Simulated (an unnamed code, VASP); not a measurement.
**One calculation of Mg3ZnO4, two programs**

```
Mg Zn O
1.0
     3.02388    0.00000    0.00000
     0.00000    3.02388    0.00000
     0.00000    0.00000    8.54467
Mg Zn O
3 1 4
Cartesian
  1.5119 1.5119 6.4126
  0.0000 0.0000 4.2723
  1.5119 1.5119 2.1321
  0.0000 0.0000 0.0000
  0.0000 0.0000 2.1603
  1.5119 1.5119 0.0000
  0.0000 0.0000 6.3844
  1.5119 1.5119 4.2723
```

The cell comes from a database or a generator and needn't be the stable form of this composition.

Alike in both runs: task single point; functional PBE; k mesh 10 × 10 × 4; occupations gaussian, width 0.05 eV; no spin polarisation.

|  | VASP | unnamed code |
| --- | --- | --- |
| version | VASP 6.6.1 | unnamed code |
| potentials or method | VASP PAW PBE potentials, release 64 (Mg, Zn, O) | scalar-relativistic, plane waves, PAW |
| plane-wave cutoff (eV) | 520 | 420 |
| valence electrons in the cell | 42 | 66 |

The unnamed code gave:

* gap on the k mesh at the Fermi level (eV): 2.47
* least direct gap on the mesh (eV): 3.31
* pressure (GPa): 0.0
* rms of the force components (eV/Å): 0.001

Question: Estimate VASP's values.

Answer: gap on the k mesh at the Fermi level (eV): 2.45; least direct gap on the mesh (eV): 3.29; pressure (GPa): -0.3; rms of the force components (eV/Å): 0.011.

Atom by atom the forces differ by 0.011 eV/Å (rms over components). The functional is the same, so the differences come from potentials, cutoffs and numerics. The two sets of potentials don't hold the same shells in valence.

A k mesh can miss the band edges. Expect the measured gap to be larger: semilocal functionals such as PBE lack the derivative discontinuity.

Run times:

- unnamed code: 3.2 s of wall time on 2 threads of an Intel Xeon Platinum 8488C (Sapphire Rapids), started by `dft run input.yaml --threads 2 --pin off --max-ram 5120MiB --backend cpu --events-out ev --progress --plain --runs-dir out`.

Each run was timed once on a host shared with other jobs, which can slow it. A time includes anything else that the run computed. The unnamed code was a development build.
